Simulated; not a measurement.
# ZrVF6: the cost of one run

Method: DFT, PBE+U, plane waves, PAW.

## Step 1: The starting structure

It takes space group Fm-3m (No. 225, cubic). Conventional cell: a = 8.121 Å, b = 8.121 Å, c = 8.121 Å, α = 90.00°, β = 90.00°, γ = 90.00°. Zr (site symmetry m-3m) has 6 F at 2.00 Å as nearest neighbours. Around V (site symmetry m-3m) lie 6 F at 2.06 Å. F (site symmetry 4mm) has 1 Zr at 2.00 Å and 1 V at 2.06 Å as nearest neighbours.

Structure file:

```
Zr V F
1.0
     0.00000    8.12100    8.12100
     4.06050    0.00000    4.06050
     4.06050    4.06050    0.00000
Zr V F
2 2 12
Direct
  0.00000 0.00000 0.00000
  0.50000 0.00000 0.00000
  0.25000 0.50000 0.50000
  0.75000 0.50000 0.50000
  0.12287 0.75425 0.24575
  0.12287 0.75425 0.75425
  0.37712 0.24575 0.75425
  0.37712 0.24575 0.24575
  0.12287 0.24575 0.75425
  0.37712 0.75425 0.24575
  0.62287 0.75425 0.24575
  0.62287 0.75425 0.75425
  0.87712 0.24575 0.75425
  0.87712 0.24575 0.24575
  0.62287 0.24575 0.75425
  0.87712 0.75425 0.24575
```

## Step 2: Start: parallel

File input.yaml:

```yaml
crystal:
  lattice:
    - [0.0, 8.121, 8.121]
    - [4.0605, 0.0, 4.0605]
    - [4.0605, 4.0605, 0.0]
  atoms:
    - { symbol: Zr, position: [0.0, 0.0, 0.0] }
    - { symbol: V, position: [0.25, 0.5, 0.5], spin: 2.0 }
    - { symbol: F, position: [0.122875, 0.75425, 0.24575] }
    - { symbol: F, position: [0.122875, 0.75425, 0.75425] }
    - { symbol: F, position: [0.377125, 0.24575, 0.75425] }
    - { symbol: F, position: [0.377125, 0.24575, 0.24575] }
    - { symbol: F, position: [0.122875, 0.24575, 0.75425] }
    - { symbol: F, position: [0.377125, 0.75425, 0.24575] }
    - { symbol: Zr, position: [0.5, 0.0, 0.0] }
    - { symbol: V, position: [0.75, 0.5, 0.5], spin: 2.0 }
    - { symbol: F, position: [0.622875, 0.75425, 0.24575] }
    - { symbol: F, position: [0.622875, 0.75425, 0.75425] }
    - { symbol: F, position: [0.877125, 0.24575, 0.75425] }
    - { symbol: F, position: [0.877125, 0.24575, 0.24575] }
    - { symbol: F, position: [0.622875, 0.24575, 0.75425] }
    - { symbol: F, position: [0.877125, 0.75425, 0.24575] }
  symmetry: { tolerance: 0.0003 }
hamiltonian:
  xc: pbe
  pseudopotentials: { kind: paw }
  hubbard: { sites: [{ species: V, l: d, u_eff: 3.1 }] }
basis:
  ecutwfc: 420
magnetization:
  spin_polarized: true
scf:
  occupations: { method: fermi_dirac, width: 0.05 }
kpoints:
  mp_grid: { grid: [3, 6, 6], shift: [0, 0, 0] }
output:
  forces: true
  stress: true
  eigenvalues: true
```

Run with:

```sh
dft run input.yaml --threads 2 --pin off --max-ram 5120MiB --backend cpu --events-out ev --progress --plain --runs-dir out
```

What time and memory should one allow on 2 threads of Intel Xeon 6975P-C (Granite Rapids), shared host?

About 25 s, with a peak of 1.2 GiB.
